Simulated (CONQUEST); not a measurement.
GaP:

```
Ga P
1.0
     3.84172    0.00000    0.00000
     0.00000    6.33293    0.00000
     0.00000    0.00000    6.65405
Ga P
4 4
Cartesian
  0.0456 0.0457 4.4771
  1.9664 0.0457 1.1501
  1.9113 3.1380 5.5780
  3.8322 3.1380 2.2510
  1.9080 2.3554 1.1302
  3.8288 2.3554 4.4572
  1.9041 5.5350 5.5601
  3.8250 5.5350 2.2331
```

The cell comes from a database or a generator and needn't be the stable form of this composition.

The cell isn't the ideal one: atoms moved at random, drawn with an rms of 0.05 Å.

Base run:

* Program: CONQUEST 1.3
* Functional: PBE
* Potentials or basis: PseudoDojo NC PBE, DZP, multi-site functions of range 8 bohr, grid cutoff 120 Ha
* k mesh: 7 × 4 × 4
* Occupations: fermi-dirac, width 0.05 eV
* Spin: no spin polarisation

Its results: band gap on the k mesh 1.38 eV; pressure 4.0 GPa; largest force 1.006 eV/Å.

**Question.** The run is repeated on the same cell with these changes: potentials or basis from PseudoDojo NC PBE, DZP, multi-site functions of range 8 bohr, grid cutoff 120 Ha to PseudoDojo NC PBE, DZ, grid cutoff 120 Ha. What comes out?

**Answer.** Band gap on the k mesh 1.55 eV; pressure 5.1 GPa; largest force 1.024 eV/Å.

Caveats: an odd mesh through Γ misses points on the zone boundary, where band edges often lie; the basis of atomic orbitals isn't converged, which shifts pressures, moduli and gaps; multi-site functions contract the basis, which raises the energy a little and makes forces and stress less exact (some runs); the atomic basis is small (some runs); the box holds several primitive cells, so bands are folded and the points are those of the box's own zone (some runs).

Cost: of two timed runs behind this (PBE single point), the shorter needed 29 s of wall time and the longer 1.8 min, on one thread of AMD EPYC 9R45 (Zen 5). Launch command of the longer: `OMP_NUM_THREADS=1 Conquest`. The hosts were shared, so the times are rough.
